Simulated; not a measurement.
TaCuN2: the effect of functional

The system is TaCuN2.

```
CELL_PARAMETERS angstrom
1.59875 0.92304 5.92667
-1.59875 0.92304 5.92667
0.00000 -1.84608 5.92667
ATOMIC_POSITIONS crystal
Ta 0.50000 0.50000 0.50000
Cu 0.00000 0.00000 0.00000
N 0.88100 0.88100 0.88100
N 0.11900 0.11900 0.11900
```

The cell isn't the ideal one: volume scaled by 1.06.

Alike in all runs:

* Program: an electronic-structure code
* Task: single point
* Potentials or basis: built-in PAW
* k mesh: 10 × 10 × 10
* Occupations: fermi-dirac, width 0.05 eV
* Spin: no spin polarisation

```tsv
functional	cutoff	gap on the mesh (eV)	pressure (GPa)	largest force (eV/Å)
LDA	420 eV (not typed: the program's choice for these potentials)	?	?	?
PBEsol	420 eV (not typed: the program's choice for these potentials)	0.95	3.4	5.21
r2SCAN	500 eV (not typed: the program's choice for these potentials)	1.33	6.0	5.47
```

Q: What does the run with functional LDA give?

A: gap on the mesh 0.93 eV; pressure -1.3 GPa; largest force 5.11 eV/Å.

Caveats: spin-orbit coupling is left out, which moves the levels of the heavy elements; the PAW data sets come from PBE, with cores solved anew for the run's functional, which leaves a small shift of forces and pressure; forces of over 1 eV/Å show positions far from the minimum, so gaps and moduli don't describe the material at rest.

A k mesh can miss the band edges.

Wall times with 4 atoms in the input: LDA single point, 6.2 s on 2 threads of Arm Neoverse N1; PBEsol single point, 8.7 s on 2 threads of Arm Neoverse N1; r2SCAN single point, 12 s on 2 threads of Intel Xeon at 2.7 GHz. Each time covers all that its run computed. The hosts were shared, and the program was a development build.
